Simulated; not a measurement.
A 9-atom cell of SiO₂ (P3_121) from a materials database, relaxed with r2SCAN: the symmetry is P3_121 (No. 152, trigonal); conventional cell a = 4.920 Å, c = 5.415 Å, 12.61 Å³ an atom. Si is surrounded by 4 O at 1.61–1.62 Å; O is surrounded by 2 Si at 1.61–1.62 Å. It was then strained (isotropic on every length), atoms relaxed again within the symmetry left. Unstrained, HSE06 gives 7.785 eV (K → Γ, 6×6×4 mesh), and the band edges keep their places in every row. Stress is positive in compression. Spin-unpolarised throughout; all numbers are computed.

Axes as in this cell:
```
CELL_PARAMETERS angstrom
4.91955 0.00000 0.00000
-2.45977 4.26045 0.00000
0.00000 0.00000 5.41495
ATOMIC_POSITIONS crystal
Si 0.53111 0.53111 0.00000
Si 0.00000 0.46889 0.66667
Si 0.46889 0.00000 0.33333
O 0.26918 0.41312 0.78442
O 0.58688 0.85607 0.11775
O 0.14393 0.73082 0.45109
O 0.41312 0.26918 0.21558
O 0.73082 0.14393 0.54891
O 0.85607 0.58688 0.88225
```

```tsv
strain (%)	ln(V/V₀)	ΔE_g, HSE06 (eV)	Δpressure, r2SCAN (GPa)
-3.0	-0.0914	+0.326	+4.64
-2.0	-0.0606	+0.213	+2.81
+1.0	+0.0299	-0.100	-1.07
```

Task: Fit ΔE_g = a x + b x² to these rows by least squares, with x = ln(V/V₀).

Result: The normal equations take Σx² = 1.292e-02, Σx³ = -9.594e-04, Σx⁴ = 8.407e-05, ΣxΔE = -4.569e-02 and Σx²ΔE = 3.416e-03, and give a = -3.40 eV, b = +1.8 eV; the largest residual is 0.000 eV. a is the volume deformation potential of this gap.

Task: Fit the change of pressure in the same way.

Result: Δpressure = -39.1 x + (126) x² GPa. So B₀ = 39.1 GPa and B′ ≈ 2 × 126/39.1 = 6.4; two terms over so wide a range bias B₀ by a few per cent and B′ by more; the gap's pressure coefficient at zero is −a/B₀ = +87 meV/GPa, with HSE06's a and r2SCAN's B₀. With the axis ratios held, these aren't quite the hydrostatic values.

Task: Predict the withheld row at -1.0 % (x = -0.0302).

Result: ΔE_g ≈ -3.40 × (-0.0302) + (1.8) × (-0.0302)² = +0.104 eV, and Δpressure ≈ +1.30 GPa. The runs give +0.104 eV and +1.27 GPa, off by 0.000 eV and -0.03 GPa.

The meshes of the hybrids are coarse, so their gaps aren't converged to the digits shown.

Wall-clock times with 9 atoms in the input: r2SCAN single point (5 runs), 10 to 13 s each on 2 threads; HSE06 single point (5 runs), 53 to 77 s each on one NVIDIA H100 GPU, with 2 threads. They ran on 2 threads of AMD EPYC 7R13 (Zen 3), plus one NVIDIA H100 GPU for 5 of the runs. The times give a sense of scale, and aren't a controlled comparison. The hosts were shared, and the program was a development build.
